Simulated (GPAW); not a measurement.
# Te2W (P6_3/mmc) in GPAW: single point with LDA

Aim: the single point of Te2W with LDA.

All numbers are computed with GPAW 26.7.0; they aren't measurements. Logs are shortened: lines on timing, memory, paths and dates and some standing lists are left out, and cuts for length are marked. The log counts tension as positive stress, the text compression.

## 1. The crystal as given

The structure is hexagonal, space group P6_3/mmc (No. 194). The conventional cell has a = 3.562 Å, b = 3.562 Å, c = 14.847 Å, α = 90.00°, β = 90.00°, γ = 120.00°. W (site symmetry -6m2) has 6 Te at 2.73 Å as nearest neighbours. Around Te (site symmetry 3m) lie 3 W at 2.73 Å.

Measurements of this composition are mostly on another form, of space group No. 31.

## 2. Single point, LDA

run.py

```python
from ase import Atoms
from ase.dft.bandgap import bandgap
from ase.io import write
from ase.units import GPa
from gpaw import GPAW, PW

atoms = Atoms(['W', 'W', 'Te', 'Te', 'Te', 'Te'],
              cell=[[3.5615466478, 0.0, 0.0],
                    [-1.7807733239, 3.0843898738, 0.0],
                    [0.0, 0.0, 14.8472257]],
              scaled_positions=[[0.6666666667, 0.3333333333, 0.75],
                                [0.3333333333, 0.6666666667, 0.25],
                                [0.3333333333, 0.6666666667, 0.6291849],
                                [0.6666666667, 0.3333333333, 0.3708151],
                                [0.6666666667, 0.3333333333, 0.1291849],
                                [0.3333333333, 0.6666666667, 0.8708151]],
              pbc=True)

calc = GPAW(mode=PW(600),
            xc='LDA',
            kpts={'size': (9, 9, 2), 'gamma': True},
            occupations={'name': 'methfessel-paxton', 'order': 0, 'width': 0.05},
            nbands=46,
            convergence={'density': 1e-05, 'energy': 1e-05},
            maxiter=150,
            txt='gpaw.txt')
atoms.calc = calc
energy = atoms.get_potential_energy()
forces = atoms.get_forces()
stress = atoms.get_stress()
calc.write('gs.gpw')
write('result.traj', atoms)
print(f'Energy: {energy:.6f} eV')
print('Forces (eV/A):')
print(forces.round(4))
print('Stress (GPa):', (stress / GPa).round(3))
print('Fermi level:', round(calc.get_fermi_level(), 4), 'eV')
print(f'Gap: {bandgap(calc)[0]:.4f} eV, direct: {bandgap(calc, direct=True)[0]:.4f} eV')
```

Potentials or basis: the program's PAW data sets (release 1.2.1) made for this functional, pw.

The run is started by

```bash
$ OMP_NUM_THREADS=1 python run.py
```

gpaw.txt:

```text
__  _  _
 | _ |_)|_||  |
 |__||  | ||/\| - 26.7.0

Input parameters:
  mode=PW(ecut=600.0),
  convergence={'density': 1e-05, 'energy': 1e-05},
  kpts=MonkhorstPack(size=(9, 9, 2), gamma=True),
  maxiter=150,
  nbands=46,
  occupations=Occupations(name='methfessel-paxton', order=0, width=0.05),
  xc=XC(name='LDA')

Diagonalizing LCAO Hamiltonian
Converting LCAO to pw mode

        Te

           W

        Te

           Te

        W

           Te

Atoms  # Å, Bohr magnetons
|   | symbol |         x |        y |         z |    initial magnetic moments |
|---|--------|-----------|----------|-----------|-----------------------------|
| 0 |      W |  1.780773 | 1.028130 | 11.135419 | ( 0.0000,  0.0000,  0.0000) |
| 1 |      W | -0.000000 | 2.056260 |  3.711806 | ( 0.0000,  0.0000,  0.0000) |
| 2 |     Te | -0.000000 | 2.056260 |  9.341650 | ( 0.0000,  0.0000,  0.0000) |
| 3 |     Te |  1.780773 | 1.028130 |  5.505575 | ( 0.0000,  0.0000,  0.0000) |
| 4 |     Te |  1.780773 | 1.028130 |  1.918037 | ( 0.0000,  0.0000,  0.0000) |
| 5 |     Te | -0.000000 | 2.056260 | 12.929188 | ( 0.0000,  0.0000,  0.0000) |

Unit cell  # Å
| periodic |         x |        y |         z |   lengths |     angles |
|----------|-----------|----------|-----------|-----------|------------|
|      yes |  3.561547 | 0.000000 |  0.000000 |  3.561547 |  90.000000 |
|      yes | -1.780773 | 3.084390 |  0.000000 |  3.561547 |  90.000000 |
|      yes |  0.000000 | 0.000000 | 14.847226 | 14.847226 | 120.000000 |

Number of symmetries: 12
Symmetry operations  # r_c * U_cc + t_c -> r_c
|    | kind |            matrix            |
|----|------|------------------------------|
|  0 |  σ   |  1, 1, 0,  0,-1, 0,  0, 0, 1 |
|  1 |  S6  |  1, 1, 0, -1, 0, 0,  0, 0,-1 |
|  2 |  E   |  1, 0, 0,  0, 1, 0,  0, 0, 1 |
|  3 |  C2  |  1, 0, 0, -1,-1, 0,  0, 0,-1 |
|  4 |  C2  |  0, 1, 0,  1, 0, 0,  0, 0,-1 |
|  5 |  C3  |  0, 1, 0, -1,-1, 0,  0, 0, 1 |
|  6 |  S6  |  0,-1, 0,  1, 1, 0,  0, 0,-1 |
|  7 |  σ   |  0,-1, 0, -1, 0, 0,  0, 0, 1 |
|  8 |  σ   | -1, 0, 0,  1, 1, 0,  0, 0, 1 |
|  9 |  i   | -1, 0, 0,  0,-1, 0,  0, 0,-1 |
| 10 |  C3  | -1,-1, 0,  1, 0, 0,  0, 0, 1 |
| 11 |  C2  | -1,-1, 0,  0, 1, 0,  0, 0,-1 |

BZ-sampling:
  Number of BZ points: 162
  Number of IBZ points: 24

  Monkhorst-Pack size: [9, 9, 2]
  Monkhorst-Pack shift: [0.0, 0.0, 0.25]

K-points  # in reciprocal-cell coordinates
|     |                                coordinates |     weight |
|-----|--------------------------------------------|------------|
|   0 | (  0.00000000,   0.00000000,   0.00000000) | 0.00617284 |
|   1 | (  0.00000000,   0.00000000,   0.50000000) | 0.00617284 |
|   2 | (  0.11111111,   0.00000000,   0.00000000) | 0.03703704 |
|   3 | (  0.11111111,   0.00000000,   0.50000000) | 0.03703704 |
|   4 | (  0.22222222,  -0.11111111,   0.00000000) | 0.03703704 |
|   5 | (  0.22222222,  -0.11111111,   0.50000000) | 0.03703704 |
|   6 | (  0.22222222,   0.00000000,   0.00000000) | 0.03703704 |
|   7 | (  0.22222222,   0.00000000,   0.50000000) | 0.03703704 |
|   8 | (  0.33333333,  -0.11111111,   0.00000000) | 0.07407407 |
|   9 | (  0.33333333,  -0.11111111,   0.50000000) | 0.07407407 |
| ... |                                            |            |
|  23 | (  0.44444444,   0.44444444,   0.50000000) | 0.03703704 |

Plane wave coefficients: 5505
Cutoff: 600.0 eV

Spin-components: 1 (collinear spins)
Bands:           46
Projectors:      32
Spin-degeneracy: 2
Datatype:        complex128

Parallelization:
  kpt:    1
  domain: 1
  band:   1

Density:
  Valence electrons: 52.0
  Components: 1
  Grid points: [21 21 84]
  Charge: 0.0  # |e|

Potential:
  Grid points: [21 21 84]

species:
  W:
    name:    Tungsten
    Z:       74.0
    valence: 14
    core:    60
    charge:  0.0  # [|e|]
    compensation charges:
      type: gauss
      rc: 0.40  # [Å]
      lmax: 2
    cutoffs:
      filter: 2.36  # [Å]
      core: 3.02  # [Å]
    projectors
    | kind |    occ | energy [eV] | rcut [Å] |
    |------|--------|-------------|----------|
    |   5s |  2.000 |     -79.053 |    1.344 |
    |   6s |  2.000 |      -5.886 |    1.344 |
    |   5p |  6.000 |     -43.417 |    1.355 |
    |   6p |  0.000 |      -1.469 |    1.355 |
    |   5d |  4.000 |      -4.693 |    1.228 |
    |    d |        |      22.518 |    1.228 |

    Using partial waves for W as LCAO basis

  Te:
    name:    Tellurium
    Z:       52.0
    valence: 6
    core:    46
    charge:  0.0  # [|e|]
    compensation charges:
      type: gauss
      rc: 0.36  # [Å]
      lmax: 2
    cutoffs:
      filter: 2.09  # [Å]
      core: 3.17  # [Å]
    projectors
    | kind |    occ | energy [eV] | rcut [Å] |
    |------|--------|-------------|----------|
    |   5s |  2.000 |     -15.337 |    1.180 |
    |   5p |  4.000 |      -6.113 |    1.196 |
    |    s |        |      11.875 |    1.180 |
    |    p |        |      21.098 |    1.196 |
    |    d |        |       0.000 |    1.238 |

    Using partial waves for Te as LCAO basis

Reference energy: -1615582.197001  # eV

eigensolver:
  PPCG
  Converge bands: occupied
  niter=2

density mixing:
  MSR1-Mixer
  Pratt-step length: 0.05
  Maximum mixing coefficient: 0.75
  Old densities: 10
  SVD Regularization: 0.005
  Good broyden scale: 1.0
  Trust region scale: 1.0
  Backstep threshold: 4.0
  History deletion threshold: 6.0
  Fourier metric: weight=20.0, sigma=0.015

occupation numbers:
  Methfessel-Paxton:
    width: 0.0500  # eV
    order: 0

poisson solver:
  ecut: 4800.0  # eV

xc functional:
  name: None

convergence criteria:
- Maximum integral of absolute [dens]ity change: 1e-05 electrons / valence electron
- Maximum [total energy] change in last 3 cyles: 1e-05 eV / valence electron
- Maximum integral of absolute [eigenst]ate change: 4e-08 eV^2 / valence electron
maximum number of iterations: 150

SCF iterations
|iter     | |      energy | eigst |  dens |
|---------|-|-------------|-------|-------|
|iter:   1| |  -42.064574 | +0.26 |       |
|iter:   2| |  -42.090519 | -1.78 | -1.24 |
|iter:   3| |  -45.331737 | -0.83 | -1.23 |
|iter:   4| |  -41.746502 | -1.02 | -0.95 |
|iter:   5| |  -41.885452 | -2.21 | -1.60 |
|iter:   6| |  -41.741049 | -2.52 | -1.62 |
|iter:   7| |  -41.616474 | -3.22 | -1.79 |
|iter:   8| |  -41.616515 | -4.32 | -2.54 |
|iter:   9| |  -41.616425c| -5.10 | -3.03 |
|iter:  10| |  -41.616422c| -6.39 | -3.66 |
|iter:  11| |  -41.616422c| -7.56c| -4.20 |
|iter:  12| |  -41.616422c| -8.35c| -4.99 |
|iter:  13| |  -41.616422c| -8.78c| -5.41c|

Converged in 13 steps
Energy contributions relative to reference atoms: (reference = -1615582.197001)

Energy contributions:
  Kinetic:          31.505265
  Coulomb:         -32.636607
  Zero:              0.139128
  External:          0.000000
  Xc:              -40.624208
  Entropy:          -0.000000
  Spinorbit:         0.000000
  ----------------------------
  Free energy:     -41.616422
  Extrapolated:    -41.616422

dipole moment: (-0.000099, -0.000172, -0.000826)  # |e|*Ang

Fermi level: 7.426
Eigenvalues  # (at kpt = [0.000, 0.000, 0.000])
| band index |      eig [eV] | occ [0-2] |
|------------|---------------|-----------|
|          0 |       -66.720 |     2.000 |
|        ... |               |           |
|         18 |         5.086 |     2.000 |
|         19 |         6.004 |     2.000 |
|         20 |         6.004 |     2.000 |
|         21 |         6.021 |     2.000 |
|         22 |         6.021 |     2.000 |
|         23 |         6.131 |     2.000 |
|         24 |         6.200 |     2.000 |
|         25 |         6.970 |     2.000 |
|         26 |         9.984 |     0.000 |
|         27 |         9.984 |     0.000 |
|         28 |        10.033 |     0.000 |
|         29 |        10.033 |     0.000 |
|         30 |        10.240 |     0.000 |
|         31 |        10.240 |     0.000 |
|         32 |        10.354 |     0.000 |
|         33 |        10.354 |     0.000 |
|        ... |               |           |
|         45 |        17.629 |     0.000 |

Gap: 0.941 eV
Transition (v -> c):
  (s=0, k=12, n=25, [0.33, 0.33, 0.00]) -> (s=0, k=12, n=26, [0.33, 0.33, 0.00])
No difference between direct/indirect transitions

Forces  # eV/Ang
|        x |        y |        z |
|----------|----------|----------|
| -0.00000 |  0.00000 | -0.00000 |  # W    0
|  0.00000 |  0.00000 |  0.00000 |  # W    1
|  0.00000 |  0.00000 |  0.39403 |  # Te   2
| -0.00000 | -0.00000 | -0.39403 |  # Te   3
| -0.00000 |  0.00000 |  0.39403 |  # Te   4
| -0.00000 | -0.00000 | -0.39403 |  # Te   5

Stress tensor  # eV/Ang^3
|         x |         y |        z |
|-----------|-----------|----------|
|  0.033807 | -0.000000 | 0.000000 |
| -0.000000 |  0.033807 | 0.000000 |
|  0.000000 |  0.000000 | 0.027585 |

# Writing to gs.gpw (mode='')
```

It took 2.7 min on 1 thread of Arm Neoverse V1, shared host; peak memory 0.32 GiB.

What came out:

| Property | Result |
| --- | --- |
| Free energy | -41.6164 eV |
| Pressure | -5.1 GPa |
| Largest force | 0.394 eV/Å |
| Band gap on the k mesh | 0.94 eV, direct |

Forces on the atoms (eV/Å):
```
W    0.000  0.000  0.000
W    0.000  0.000  0.000
Te   0.000  0.000  0.394
Te   0.000  0.000 -0.394
Te   0.000  0.000  0.394
Te   0.000  0.000 -0.394
```

Stress tensor (GPa, compression positive):
```
-5.42  0.00  0.00
 0.00 -5.42  0.00
 0.00  0.00 -4.42
```

Levels at points of the mesh, in eV from the valence-band top:
```
           k point  band 23  band 24  band 25  band 26  band 27  band 28  band 29  band 30
(0.00, 0.00, 0.00)    -1.01    -0.90    -0.83    -0.06     2.96     2.96     3.01     3.01
(0.00, 0.00, 0.50)    -1.01    -1.01    -0.21    -0.21     2.98     2.98     2.98     2.98
```

Caveat: spin-orbit coupling is left out, which moves the levels of the heavy elements; an odd mesh through Γ misses points on the zone boundary, where band edges often lie.
